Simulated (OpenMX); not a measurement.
# Ag (P-1) in OpenMX: convergence with criterion

Aim: find how far criterion must go before the results for Ag settle, at LDA. This setting moves, with any that are tied to it; all else stays.

All numbers are computed with OpenMX 3.8.5; they aren't measurements. Logs are shortened: lines on timing, memory, paths and dates and some standing lists are left out, and cuts for length are marked.

## Step 1: The cell of the first run

The typed cell holds 2 atoms: a = 2.930 Å, b = 2.930 Å, c = 4.790 Å, α = 90.00°, β = 90.00°, γ = 120.00°.

This isn't the form of Ag at room conditions, which is fcc.

The cell isn't the ideal one: atoms moved at random, drawn with an rms of 0.15 Å.

## Step 2: With criterion 1.0e-3

The input, Ag.dat:

```
System.CurrrentDirectory             ./
System.Name                          Ag
DATA.PATH                            ./DFT_DATA13
level.of.stdout                      1
level.of.fileout                     0
Species.Number                       1
<Definition.of.Atomic.Species
  Ag  Ag7.0-s3p2d1           Ag_CA13
Definition.of.Atomic.Species>

Atoms.Number                         2
Atoms.SpeciesAndCoordinates.Unit     FRAC
<Atoms.SpeciesAndCoordinates
    1  Ag    0.6156280000    0.2756540000    0.7704220000   8.500  8.500
    2  Ag    0.2928270000    0.5965270000    0.2786050000   8.500  8.500
Atoms.SpeciesAndCoordinates>

Atoms.UnitVectors.Unit               Ang
<Atoms.UnitVectors
     2.9300000000    0.0000000000    0.0000000000
    -1.4650000000    2.5374544331    0.0000000000
     0.0000000000    0.0000000000    4.7900000000
Atoms.UnitVectors>

scf.XcType                           LDA
scf.SpinPolarization                 off
scf.ElectronicTemperature            580.226
scf.energycutoff                     400.0
scf.maxIter                          100
scf.EigenvalueSolver                 band
scf.Kgrid                            7 7 5
scf.Mixing.Type                      rmm-diisk
scf.Init.Mixing.Weight               0.05
scf.Min.Mixing.Weight                0.001
scf.Max.Mixing.Weight                0.3
scf.Mixing.History                   25
scf.Mixing.StartPulay                8
scf.criterion                        1.0e-3
scf.stress.tensor                    on
MD.Type                              nomd
```

Potentials or basis: OpenMX 2013 LDA set, Ag7.0-s3p2d1, grid cutoff 400 Ry.

The run is started by

```
openmx Ag.dat -nt 1 > Ag.std
```

It took 1.8 min on 1 thread of Intel Xeon Platinum 8259CL at 2.50GHz (Skylake/Cascade Lake), shared host; peak memory 0.56 GiB.

What came out:

```yaml
Free_energy: -6207.7595 eV
Pressure: -8.8 GPa
Largest_force: 0.188 eV/Å
Band_gap_on_the_k_mesh: none (metal or under the smearing width)
```

## Step 3: With criterion 1.0e-4

Changes to Ag.dat since step 2:

```diff
@@ -37,3 +37,3 @@
 scf.Mixing.StartPulay                8
-scf.criterion                        1.0e-3
+scf.criterion                        1.0e-4
 scf.stress.tensor                    on
```

Potentials or basis: OpenMX 2013 LDA set, Ag7.0-s3p2d1, grid cutoff 400 Ry.

The run is started by

```
openmx Ag.dat -nt 1 > Ag.std
```

Wall time 1.7 min (1 thread of Intel Xeon Platinum 8259CL at 2.50GHz (Skylake/Cascade Lake), shared host); peak memory 0.56 GiB.

Results:

| Property | Result |
| --- | --- |
| Free energy | -6207.7595 eV |
| Pressure | -8.8 GPa |
| Largest force | 0.188 eV/Å |
| Band gap on the k mesh | none (metal or under the smearing width) |

## Step 4: With criterion 1.0e-5

Changes to Ag.dat since step 3:

```diff
@@ -37,3 +37,3 @@
 scf.Mixing.StartPulay                8
-scf.criterion                        1.0e-4
+scf.criterion                        1.0e-5
 scf.stress.tensor                    on
```

The run is started by

```
openmx Ag.dat -nt 1 > Ag.std
```

Run time: 1.7 min. Hardware: 1 thread of Intel Xeon Platinum 8259CL at 2.50GHz (Skylake/Cascade Lake), shared host; peak memory 0.56 GiB.

What came out:

```
Free energy            : -6207.7594 eV
Pressure               : -8.8 GPa
Largest force          : 0.189 eV/Å
Band gap on the k mesh : none (metal or under the smearing width)
```

## Step 5: With criterion 1.0e-6

Changes to Ag.dat since step 4:

```diff
@@ -37,3 +37,3 @@
 scf.Mixing.StartPulay                8
-scf.criterion                        1.0e-5
+scf.criterion                        1.0e-6
 scf.stress.tensor                    on
```

The run is started by

```
openmx Ag.dat -nt 1 > Ag.std
```

It took 1.8 min on 1 thread of Intel Xeon Platinum 8259CL at 2.50GHz (Skylake/Cascade Lake), shared host; peak memory 0.56 GiB.

What came out:

```
Free energy            : -6207.7594 eV
Pressure               : -8.8 GPa
Largest force          : 0.189 eV/Å
Band gap on the k mesh : none (metal or under the smearing width)
```

## Step 6: With criterion 1.0e-7

Changes to Ag.dat since step 5:

```diff
@@ -37,3 +37,3 @@
 scf.Mixing.StartPulay                8
-scf.criterion                        1.0e-6
+scf.criterion                        1.0e-7
 scf.stress.tensor                    on
```

Potentials or basis: OpenMX 2013 LDA set, Ag7.0-s3p2d1, grid cutoff 400 Ry.

The run is started by

```
openmx Ag.dat -nt 1 > Ag.std
```

It took 1.7 min on 1 thread of Intel Xeon Platinum 8259CL at 2.50GHz (Skylake/Cascade Lake), shared host; peak memory 0.56 GiB.

Results:

```yaml
Free_energy: -6207.7594 eV
Pressure: -8.8 GPa
Largest_force: 0.189 eV/Å
Band_gap_on_the_k_mesh: none (metal or under the smearing width)
```

## Step 7: With criterion 1.0e-8

Changes to Ag.dat since step 6:

```diff
@@ -37,3 +37,3 @@
 scf.Mixing.StartPulay                8
-scf.criterion                        1.0e-7
+scf.criterion                        1.0e-8
 scf.stress.tensor                    on
```

The run is started by

```
openmx Ag.dat -nt 1 > Ag.std
```

Wall time 1.7 min (1 thread of Intel Xeon Platinum 8259CL at 2.50GHz (Skylake/Cascade Lake), shared host); peak memory 0.56 GiB.

What came out:

| Item | Value |
| --- | --- |
| Free energy | -6207.7594 eV |
| Pressure | -8.8 GPa |
| Largest force | 0.189 eV/Å |
| Band gap on the k mesh | none (metal or under the smearing width) |

## Step 8: With criterion 1.0e-9

Changes to Ag.dat since step 7:

```diff
@@ -37,3 +37,3 @@
 scf.Mixing.StartPulay                8
-scf.criterion                        1.0e-8
+scf.criterion                        1.0e-9
 scf.stress.tensor                    on
```

The run is started by

```
openmx Ag.dat -nt 1 > Ag.std
```

It took 1.7 min on 1 thread of Intel Xeon Platinum 8259CL at 2.50GHz (Skylake/Cascade Lake), shared host; peak memory 0.55 GiB.

Results:

```yaml
Free_energy: -6207.7594 eV
Pressure: -8.8 GPa
Largest_force: 0.189 eV/Å
Band_gap_on_the_k_mesh: none (metal or under the smearing width)
```

## Step 9: With criterion 1.0e-10

Changes to Ag.dat since step 8:

```diff
@@ -37,3 +37,3 @@
 scf.Mixing.StartPulay                8
-scf.criterion                        1.0e-9
+scf.criterion                        1.0e-10
 scf.stress.tensor                    on
```

Potentials or basis: OpenMX 2013 LDA set, Ag7.0-s3p2d1, grid cutoff 400 Ry.

The run is started by

```
openmx Ag.dat -nt 1 > Ag.std
```

Ag.out:

```text
Required cutoff energy (Ryd) for 3D-grids = 400.0000
      Used cutoff energy (Ryd) for 3D-grids = 386.3208, 386.3208, 377.7523
  Num. of grids of a-, b-, and c-axes = 30, 30, 56

  Num.Grid1.    30
  Num.Grid2.    30
  Num.Grid3.    56

  Cell_Volume =    240.324414623554 (Bohr^3)
  GridVol     =      0.004768341560 (Bohr^3)
  Cell vectors (bohr) of the grid cell (gtv)
    gtv_a =  0.184563238218,  0.000000000000,  0.000000000000
    gtv_b = -0.092281619109,  0.159836452902,  0.000000000000
    gtv_c =  0.000000000000,  0.000000000000,  0.161639062237
    |gtv_a| =  0.184563238218
    |gtv_b| =  0.184563238219
    |gtv_c| =  0.161639062237

***********************************************************

***********************************************************
                  SCF history at MD= 1
***********************************************************

   SCF=   1  NormRD=  1.000000000000  Uele= -31.908947922716
   SCF=   2  NormRD=  0.904372080860  Uele= -32.041393156527
   SCF=   3  NormRD=  0.507797127325  Uele= -32.609685085962
   SCF=   4  NormRD=  0.274322773283  Uele= -32.959550873491
   SCF=   5  NormRD=  0.154858905890  Uele= -33.146000852702
   SCF=   6  NormRD=  0.092160800249  Uele= -33.246799559876
   SCF=   7  NormRD=  0.058050574582  Uele= -33.301924786794
   SCF=   8  NormRD=  0.038450359785  Uele= -33.332407200637
   SCF=   9  NormRD=  0.005279027898  Uele= -33.371467624448
   SCF=  10  NormRD=  0.000190384129  Uele= -33.373387191333
   SCF=  11  NormRD=  0.000111973729  Uele= -33.373345308969
   SCF=  12  NormRD=  0.000002298923  Uele= -33.373344085546
   SCF=  13  NormRD=  0.000000742077  Uele= -33.373346173594
   SCF=  14  NormRD=  0.000000206881  Uele= -33.373346174002
   SCF=  15  NormRD=  0.000000005512  Uele= -33.373346157845
   SCF=  16  NormRD=  0.000000000536  Uele= -33.373346150588
   SCF=  17  NormRD=  0.000000000066  Uele= -33.373346149905
   SCF=  18  NormRD=  0.000000000004  Uele= -33.373346149811

***********************************************************
        Total energy (Hartree) at MD = 1
***********************************************************

  Uele.        -33.373346149811

  Ukin.         99.328837518196
  UH0.       -2888.220287387921
  UH1.           0.012297257769
  Una.         -73.804753081182
  Unl.         -25.025044247389
  Uxc0.        -15.757541738213
  Uxc1.        -15.757541738213
  Ucore.      2691.093304552015
  Uhub.          0.000000000000
  Ucs.           0.000000000000
  Uzs.           0.000000000000
  Uzo.           0.000000000000
  Uef.           0.000000000000
  UvdW           0.000000000000
  Utot.       -228.130728864937

  Note:
[... 19 lines left out ...]
  (see also PRB 72, 045121(2005) for the energy contributions)

  Chemical potential (Hartree)      -0.152097600026

***********************************************************
           Eigenvalues (Hartree) of SCF KS-eq.
***********************************************************

   Chemical Potential (Hatree) =  -0.15209760002581
   Number of States            =  34.00000000000000
   Eigenvalues
              Up-spin           Down-spin

   kloop=0
   k1=  -0.42857 k2=  -0.42857 k3=  -0.40000

    1   -2.19682921101397  -2.19682921101397
    2   -2.19661191031607  -2.19661191031607
    3   -2.19410196122330  -2.19410196122330
    4   -2.19371097946986  -2.19371097946986
    5   -2.19310184755001  -2.19310184755001
    6   -2.19285469338661  -2.19285469338661
[... 16 lines left out ...]
   23    0.44347503750166   0.44347503750166
   24    0.49938772488926   0.49938772488926
   [... 4 higher levels ...]

   kloop=1
   k1=  -0.42857 k2=  -0.42857 k3=  -0.20000

    1   -2.19660021516931  -2.19660021516931
    2   -2.19610062356833  -2.19610062356833
    3   -2.19436468428720  -2.19436468428720
    4   -2.19370581581551  -2.19370581581551
    5   -2.19340164731409  -2.19340164731409
    6   -2.19293198358440  -2.19293198358440
[... 16 lines left out ...]
   23    0.34450035075056   0.34450035075056
   24    0.48503018492372   0.48503018492372
   [... 4 higher levels ...]

   [... 120 further k-points ...]

   kloop=122
   k1=   0.00000 k2=  -0.00000 k3=   0.00000

    1   -2.19658671258905  -2.19658671258905
    2   -2.19265868503220  -2.19265868503220
    3   -2.19231250442693  -2.19231250442693
    4   -2.19212486919558  -2.19212486919558
    5   -2.19201232280058  -2.19201232280058
    6   -2.19192047764445  -2.19192047764445
[... 16 lines left out ...]
   23    0.76823123755095   0.76823123755095
   24    0.77354533061461   0.77354533061461
   [... 4 higher levels ...]

***********************************************************
                   Mulliken populations
***********************************************************

  Total spin moment (muB)   0.000000000

                    Up spin      Down spin     Sum           Diff
      1   Ag      8.500000120  8.500000120  17.000000239   0.000000000
      2   Ag      8.499999880  8.499999880  16.999999761   0.000000000

 Sum of MulP: up   =    17.00000 down          =    17.00000
              total=    34.00000 ideal(neutral)=    34.00000

  Decomposed Mulliken populations

    1   Ag          Up spin      Down spin     Sum           Diff
            multiple
  s           0    0.404360128  0.404360128   0.808720255   0.000000000
   sum over m      0.404360128  0.404360128   0.808720255   0.000000000
  s           1   -0.000427639 -0.000427639  -0.000855278   0.000000000
   sum over m     -0.000427639 -0.000427639  -0.000855278   0.000000000
  s           2    0.001088996  0.001088996   0.002177991   0.000000000
   sum over m      0.001088996  0.001088996   0.002177991   0.000000000
   sum over m+mul  0.405021485  0.405021485   0.810042969   0.000000000
  px          0    0.999514097  0.999514097   1.999028194   0.000000000
  py          0    0.999515027  0.999515027   1.999030054   0.000000000
  pz          0    0.999531545  0.999531545   1.999063090   0.000000000
   sum over m      2.998560669  2.998560669   5.997121339   0.000000000
  px          1    0.072859086  0.072859086   0.145718172   0.000000000
  py          1    0.072837116  0.072837116   0.145674231   0.000000000
  pz          1    0.074529410  0.074529410   0.149058820   0.000000000
   sum over m      0.220225612  0.220225612   0.440451224   0.000000000
   sum over m+mul  3.218786281  3.218786281   6.437572563   0.000000000
  d3z^2-r^2   0    0.970368597  0.970368597   1.940737194   0.000000000
  dx^2-y^2    0    0.974178208  0.974178208   1.948356417   0.000000000
  dxy         0    0.974407693  0.974407693   1.948815386   0.000000000
  dxz         0    0.978125044  0.978125044   1.956250087   0.000000000
  dyz         0    0.979112812  0.979112812   1.958225623   0.000000000
   sum over m      4.876192354  4.876192354   9.752384707   0.000000000
   sum over m+mul  4.876192354  4.876192354   9.752384707   0.000000000

    2   Ag          Up spin      Down spin     Sum           Diff
            multiple
  s           0    0.404359812  0.404359812   0.808719624   0.000000000
   sum over m      0.404359812  0.404359812   0.808719624   0.000000000
  s           1   -0.000427544 -0.000427544  -0.000855088   0.000000000
   sum over m     -0.000427544 -0.000427544  -0.000855088   0.000000000
  s           2    0.001088982  0.001088982   0.002177963   0.000000000
   sum over m      0.001088982  0.001088982   0.002177963   0.000000000
   sum over m+mul  0.405021250  0.405021250   0.810042500   0.000000000
  px          0    0.999514079  0.999514079   1.999028157   0.000000000
  py          0    0.999515021  0.999515021   1.999030042   0.000000000
  pz          0    0.999531549  0.999531549   1.999063099   0.000000000
   sum over m      2.998560649  2.998560649   5.997121298   0.000000000
  px          1    0.072858965  0.072858965   0.145717931   0.000000000
  py          1    0.072837011  0.072837011   0.145674023   0.000000000
  pz          1    0.074529356  0.074529356   0.149058712   0.000000000
   sum over m      0.220225333  0.220225333   0.440450666   0.000000000
   sum over m+mul  3.218785982  3.218785982   6.437571964   0.000000000
  d3z^2-r^2   0    0.970368244  0.970368244   1.940736487   0.000000000
  dx^2-y^2    0    0.974178509  0.974178509   1.948357019   0.000000000
  dxy         0    0.974407951  0.974407951   1.948815903   0.000000000
  dxz         0    0.978125067  0.978125067   1.956250133   0.000000000
  dyz         0    0.979112878  0.979112878   1.958225755   0.000000000
   sum over m      4.876192649  4.876192649   9.752385297   0.000000000
   sum over m+mul  4.876192649  4.876192649   9.752385297   0.000000000

***********************************************************
       xyz-coordinates (Ang) and forces (Hartree/Bohr)
***********************************************************

<coordinates.forces
  2
    1    Ag     1.39996   0.69946   3.69032   0.000779450381 -0.000546319387  0.003516153803
    2    Ag    -0.01593   1.51366   1.33452  -0.000779001430  0.000666152939 -0.003530102660
coordinates.forces>

***********************************************************
       Fractional coordinates of the final structure
***********************************************************

     1     Ag     0.61562800000000   0.27565400000000   0.77042200000000
     2     Ag     0.29282700000000   0.59652700000000   0.27860500000000
```

Ag.std:

```text
*******************************************************
 Welcome to OpenMX   Ver. 3.8.5
 Copyright (C), 2002-2014, T. Ozaki
 OpenMX comes with ABSOLUTELY NO WARRANTY.
 This is free software, and you are welcome to
 redistribute it under the constitution of the GNU-GPL.
*******************************************************
[... 210 lines left out ...]
  Uzs   =       0.000000000000
  Uzo   =       0.000000000000
  Uef   =       0.000000000000
  UvdW  =       0.000000000000
  Utot  =    -228.130728864937

*******************************************************
             MD or geometry opt. at MD = 1
*******************************************************

outputting data on grids to files...

The calculation was normally finished.
```

It took 1.9 min on 1 thread of Intel Xeon Platinum 8259CL at 2.50GHz (Skylake/Cascade Lake), shared host; peak memory 0.56 GiB.

What came out:

```
Free energy            : -6207.7594 eV
Pressure               : -8.8 GPa
Largest force          : 0.189 eV/Å
Band gap on the k mesh : none (metal or under the smearing width)
```

## Step 10: Result

```
criterion  energy less the tightest run, at zero smearing (meV/atom)  SCF cycles  CPU time (s)  peak memory (GiB)
   1.0e-3                                                      -0.01          11           110               0.56
   1.0e-4                                                      -0.01          11           100               0.56
   1.0e-5                                                       0.00          12           100               0.56
   1.0e-6                                                       0.00          14           110               0.56
   1.0e-7                                                       0.00          14           100               0.56
   1.0e-8                                                       0.00          14           100               0.56
   1.0e-9                                                       0.00          14           100               0.55
  1.0e-10                                                       0.00          18           110               0.56
```

Against the tightest run, the energy stays within 1 meV/atom from 1.0e-3 on. The tightest run that finished is the yardstick and may itself not be fully converged.

Caveats: the basis of atomic orbitals isn't converged, which shifts pressures, moduli and gaps.
